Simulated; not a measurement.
## Computed properties of YbO

```xyz
2
Lattice="0.0000 2.3745 2.3745 2.3745 0.0000 2.3745 2.3745 2.3745 0.0000" Properties=species:S:1:pos:R:3 pbc="T T T"
Yb    0.0000    0.0000    0.0000
O     2.3745    2.3745    2.3745
```

Atoms are numbered in the order listed.

Structure from Materials Project entry mp-1216 (possibly hypothetical), not relaxed further.

Semilocal functionals without a Hubbard term describe localised f shells poorly; where the shell is localised, the real material differs.

Spin–orbit coupling is left out, though it moves levels of the heavy atoms by tenths of an eV or more.

Methods: DFT, LDA, all-electron LAPW, scalar-relativistic; DFT, LDA, PAW with the program's default frozen-core files, scalar-relativistic.

For LAPW: a Γ-centred 10×10×10 k mesh, Fermi–Dirac smearing of 0.01 eV, basis error target 0.5 meV/atom, no spin polarisation. PAW takes a cutoff of 420 eV at this cell (files made with PBE, cores remade for this functional). The runs share mesh, smearing and spin set-up. Values come from LAPW unless marked.

```yaml
Pressure_at_this_cell: -7.23 GPa
Band_gap: none at this level of theory (metallic, semimetallic, or a small gap that the functional closes)
Density_of_states_at_the_Fermi_level_0.2_eV_bin: 1.87 states/eV per cell
Löwdin_charges_with_0.03_e_of_the_cell_spilling_out_of_the_atomic_basis_so_their_sizes_and_signs_hang_on_that_basis: Yb1 0.45, O2 -0.42 e
Bader_charges_from_the_PAW_run: Yb1 +1.44, O2 -1.44 e
Volume_per_atom: 13.39 Å³
```

Run times: of two timed runs behind this (inputs of 2 atoms), the shorter took 8.1 s of wall time and the longer 14 s, on one thread (processor not recorded). The program was a development build.
